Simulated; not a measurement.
# How much do the gradients of SnH4Cl2O2 depend on the method?

Cell: a Materials Project structure (computed, not necessarily an observed phase), atoms as given.

```yaml
crystal:
  lattice:
    - [9.24929, 0.00000, 0.00000]
    - [0.00000, 7.22347, 0.00000]
    - [-3.69050, 0.00000, 8.20685]
  atoms:
    - { symbol: Sn, position: [0.62009, 0.24476, 0.96543] }
    - { symbol: Sn, position: [0.37991, 0.74476, 0.53457] }
    - { symbol: Sn, position: [0.37991, 0.75524, 0.03457] }
    - { symbol: Sn, position: [0.62009, 0.25524, 0.46543] }
    - { symbol: H, position: [0.89840, 0.46980, 0.09436] }
    - { symbol: H, position: [0.10160, 0.96980, 0.40564] }
    - { symbol: H, position: [0.10160, 0.53020, 0.90564] }
    - { symbol: H, position: [0.89840, 0.03020, 0.59436] }
    - { symbol: H, position: [0.95030, 0.29931, 0.01479] }
    - { symbol: H, position: [0.04970, 0.79931, 0.48521] }
    - { symbol: H, position: [0.04970, 0.70069, 0.98521] }
    - { symbol: H, position: [0.95030, 0.20069, 0.51479] }
    - { symbol: H, position: [0.00949, 0.24868, 0.79477] }
    - { symbol: H, position: [0.99051, 0.74868, 0.70523] }
    - { symbol: H, position: [0.99051, 0.75132, 0.20523] }
    - { symbol: H, position: [0.00949, 0.25132, 0.29477] }
    - { symbol: H, position: [0.15637, 0.20872, 0.96197] }
    - { symbol: H, position: [0.84363, 0.70872, 0.53803] }
    - { symbol: H, position: [0.84363, 0.79128, 0.03803] }
    - { symbol: H, position: [0.15637, 0.29128, 0.46197] }
    - { symbol: Cl, position: [0.71718, 0.00840, 0.81562] }
    - { symbol: Cl, position: [0.28282, 0.50840, 0.68438] }
    - { symbol: Cl, position: [0.28282, 0.99160, 0.18438] }
    - { symbol: Cl, position: [0.71718, 0.49160, 0.31562] }
    - { symbol: Cl, position: [0.69240, 0.99795, 0.19631] }
    - { symbol: Cl, position: [0.30760, 0.49795, 0.30369] }
    - { symbol: Cl, position: [0.30760, 0.00205, 0.80370] }
    - { symbol: Cl, position: [0.69240, 0.50205, 0.69630] }
    - { symbol: O, position: [0.89355, 0.33080, 0.08623] }
    - { symbol: O, position: [0.10645, 0.83080, 0.41377] }
    - { symbol: O, position: [0.10645, 0.66920, 0.91377] }
    - { symbol: O, position: [0.89355, 0.16920, 0.58623] }
    - { symbol: O, position: [0.06765, 0.29572, 0.90766] }
    - { symbol: O, position: [0.93235, 0.79572, 0.59234] }
    - { symbol: O, position: [0.93235, 0.70428, 0.09234] }
    - { symbol: O, position: [0.06765, 0.20428, 0.40766] }
```

Atom numbers follow the list; atoms alike are taken as one site, whose name carries the number of the first.

First run. Level of theory: DFT, PBE, plane waves and PAW, scalar-relativistic, 420 eV cutoff, Γ-centred 3×3×3 k-points, Fermi–Dirac smearing 0.02 eV.

```tsv
site	atom	V_zz (10²¹ V/m²)	η
Sn	1	-15.72	0.56
H5	5	2.72	0.09
H9	9	2.67	0.10
H13	13	3.15	0.12
H17	17	3.55	0.10
Cl21	21	10.76	0.43
Cl25	25	8.29	0.23
O29	29	-9.95	0.89
O33	33	-12.84	0.84
```

Second run. The same atoms and settings, except that the functional is r2SCAN and the cutoff is 500 eV.

Problem. What does the second run give?

Solution. 

```csv
site,atom,V_zz,η,change of V_zz
Sn,1,-16.83,0.51,-1.11
H5,5,2.62,0.10,-0.10
H9,9,2.57,0.10,-0.10
H13,13,3.06,0.13,-0.09
H17,17,3.46,0.11,-0.09
Cl21,21,10.81,0.37,+0.05
Cl25,25,8.32,0.23,+0.03
O29,29,-10.37,0.87,-0.42
O33,33,-13.27,0.84,-0.43
```

The largest change of V_zz is on Sn, from -15.72 to -16.83. In per cent, |V_zz| changes by +7 on Sn, -4 to -2 on H, 0 on Cl, +3 to +4 on O (all sites that start above 0.5). Isomer shifts (Sn against SnO₂, from the density at the nucleus and a line fitted to measured compounds for each functional; the lines scatter by about 0.1 mm/s, so smaller changes between functionals mean little): Sn 3.79 → 3.79 mm/s.

Without spin–orbit coupling (the program notes it for Sn) the gradients can shift by some per cent, and by up to a factor of two, as the program warns. The lattice is static: at room temperature water may turn and average the couplings of its hydrogen.
For the first run: The largest force is 0.4 eV/Å, so the atoms aren't at the calculated equilibrium and relaxing them would move these values.
For the second run: The largest force is 0.8 eV/Å, so the atoms aren't at the calculated equilibrium and relaxing them would move these values. With these PAW files V_zz is typically within 2 to 3 % of all-electron values, but misses above 10 % occur on Sn.

Of two timed runs behind this (inputs of 36 atoms), the shorter needed 81 s of wall time and the longer 2.6 min, on one thread of Arm Neoverse V2. Launch command: `dft run input.yaml --threads 1 --pin off --max-ram 2560MiB --backend cpu --events-out ev --progress --plain --runs-dir out`. The hosts were shared with other jobs. The program was a development build.
